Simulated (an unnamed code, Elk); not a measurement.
**MoF₃: Fourier components of the all-electron density**

```xyz
4
Lattice="3.8985 0.0000 0.0000 0.0000 3.8985 0.0000 0.0000 0.0000 3.8985" Properties=species:S:1:pos:R:3 pbc="T T T"
Mo    0.0000    0.0000    0.0000
F     1.9492    0.0000    0.0000
F     0.0000    1.9492    0.0000
F     0.0000    0.0000    1.9492
```

Atoms are numbered in the order listed.

The geometry is COD entry 2311072, unchecked; take it as a test cell.

Spin polarisation is left out, and whether a magnetic state lies lower isn't shown here.

Computed with Elk 11.2.3 with local patches, DFT, PBE, all-electron APW+lo, Dirac cores, scalar-relativistic bands.

Settings: a Γ-centred 8×8×8 k mesh, Fermi–Dirac smearing of 0.0816 eV, R·Kmax = 8 on the mean sphere radius, lmax = 10, no spin polarisation; the unnamed code's LAPW agrees with Elk's plain run of this crystal in finding no gap (where the two part, Elk's levels and gaps are left out).

|F| is in electrons for the cell listed above (4 atoms), for atoms at rest (no thermal factor, no anomalous dispersion); h k l refer to that cell's reciprocal vectors, one member of each set of equal d and |F|.

```json
{"h k l": "0 1 0", "count": "6", "d (Å)": "3.8985", "sin θ/λ (1/Å)": "0.128", "F modulus (e)": "45.00"}
{"h k l": "0 1 -1", "count": "12", "d (Å)": "2.7567", "sin θ/λ (1/Å)": "0.181", "F modulus (e)": "26.83"}
{"h k l": "1 -1 -1", "count": "8", "d (Å)": "2.2508", "sin θ/λ (1/Å)": "0.222", "F modulus (e)": "?"}
{"h k l": "2 0 0", "count": "6", "d (Å)": "1.9492", "sin θ/λ (1/Å)": "0.257", "F modulus (e)": "?"}
{"h k l": "1 0 2", "count": "24", "d (Å)": "1.7435", "sin θ/λ (1/Å)": "0.287", "F modulus (e)": "34.28"}
{"h k l": "2 -1 -1", "count": "24", "d (Å)": "1.5916", "sin θ/λ (1/Å)": "0.314", "F modulus (e)": "22.94"}
{"h k l": "2 -2 0", "count": "12", "d (Å)": "1.3783", "sin θ/λ (1/Å)": "0.363", "F modulus (e)": "38.67"}
{"h k l": "2 1 -2", "count": "24", "d (Å)": "1.2995", "sin θ/λ (1/Å)": "0.385", "F modulus (e)": "29.23"}
{"h k l": "3 0 0", "count": "6", "d (Å)": "1.2995", "sin θ/λ (1/Å)": "0.385", "F modulus (e)": "29.01"}
{"h k l": "3 0 1", "count": "24", "d (Å)": "1.2328", "sin θ/λ (1/Å)": "0.406", "F modulus (e)": "20.72"}
{"h k l": "3 1 -1", "count": "24", "d (Å)": "1.1754", "sin θ/λ (1/Å)": "0.425", "F modulus (e)": "13.34"}
{"h k l": "2 2 2", "count": "8", "d (Å)": "1.1254", "sin θ/λ (1/Å)": "0.444", "F modulus (e)": "?"}
```

Question: Fill in the row 2 0 0.

Answer: |F| = 47.80 e.

Question: Fill in the row 2 2 2.

Answer: |F| = 33.46 e.

Question: Fill in the row 1 -1 -1.

Answer: |F| = 12.59 e.

Question: What is F(000)?

Answer: The number of electrons in the cell, 69.

Wall time with 4 atoms in the input: unnamed code, 59 s, on one thread (processor not recorded). Time covers all that its run computed. The unnamed code was a development build.
